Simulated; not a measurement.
Molecular dynamics on a 1×1×1 supercell (4 atoms) of ScCuO₂ (R-3m), relaxed with r2SCAN. Forces come from r2SCAN: a Langevin thermostat at fixed volume, 200 K, steps of 1 fs. Computed, non-magnetic; the trajectory is short and the cell small, so nothing here is a converged average.

```yaml
crystal:
  lattice:
    - [1.6079303947, 0.9283390462, 5.6768667407]
    - [-1.6079303947, 0.9283390462, 5.6768667407]
    - [0.0, -1.8566780925, 5.6768667407]
  atoms:
    - { symbol: Sc, position: [0.5, 0.5, 0.5] }
    - { symbol: Cu, position: [0.0, 0.0, 0.0] }
    - { symbol: O, position: [0.1069598317, 0.1069598317, 0.1069598317] }
    - { symbol: O, position: [0.8930401683, 0.8930401683, 0.8930401683] }
kpoints:
  mp_grid: { grid: [6, 6, 6] }
hamiltonian:
  xc: r2scan
scf:
  occupations: { method: fermi_dirac, width: 0.02 }
md:
  ensemble: nvt_langevin
  temperature: 200
  timestep: 1.0
  n_steps: 20
  initial_velocities: maxwell_boltzmann
  seed: 8202
```

Run as `dft run input.yaml --threads 4 --pin off --max-ram 3686MiB --backend cpu --events-out ev --progress --plain --runs-dir out`. It took 4.1 min on 4 threads of Arm Neoverse N1 (shared host), load about 0.9 per core; peak host memory 0.75 GiB.

```csv
step,t (fs),T (K),free energy F from step 0 (meV/atom),kinetic energy (meV/atom),largest force (eV/Å)
0,0,150,0.0,19.4,0.00
1,1,154,0.0,19.9,0.04
2,2,156,0.2,20.2,0.08
3,3,139,0.4,18.0,0.12
4,4,141,0.7,18.2,0.15
5,5,130,1.0,16.7,0.19
6,6,113,1.4,14.6,0.22
7,7,138,1.9,17.8,0.25
8,8,143,2.5,18.5,0.29
9,9,137,3.1,17.7,0.32
10,10,136,3.7,17.6,0.35
11,11,141,4.5,18.2,0.38
12,12,145,5.3,18.7,0.42
13,13,127,6.1,16.5,0.46
14,14,139,6.9,17.9,0.50
15,15,141,7.8,18.2,0.53
16,16,127,8.6,16.4,0.56
17,17,120,9.2,15.6,0.58
18,18,120,9.9,15.5,0.60
19,19,91,10.4,11.7,0.62
20,20,79,10.8,10.2,0.63
```

The temperature goes from 150 K to 79 K in 20 fs. The thermostat hasn't had time to restore it. The atoms start on their lattice sites with kinetic energy alone, so much of it first passes into potential energy. The first value is 3/4 of the setting, since velocities are drawn without the motion of the centre of mass and T is counted over all atoms. By the last step the atoms have moved 0.05 Å in the root mean square, the drift of the whole cell taken out, 0.07 Å at most.

Positions (Å) and forces (eV/Å) at step 20:
```
Sc   0.004  -0.066   8.537    -0.484   0.319  -0.242
Cu   0.040   0.011   0.007    -0.258  -0.091   0.152
O   -0.055  -0.041   1.821     0.301   0.073   0.254
O   -0.059  -0.003  15.229     0.442  -0.300  -0.163
```
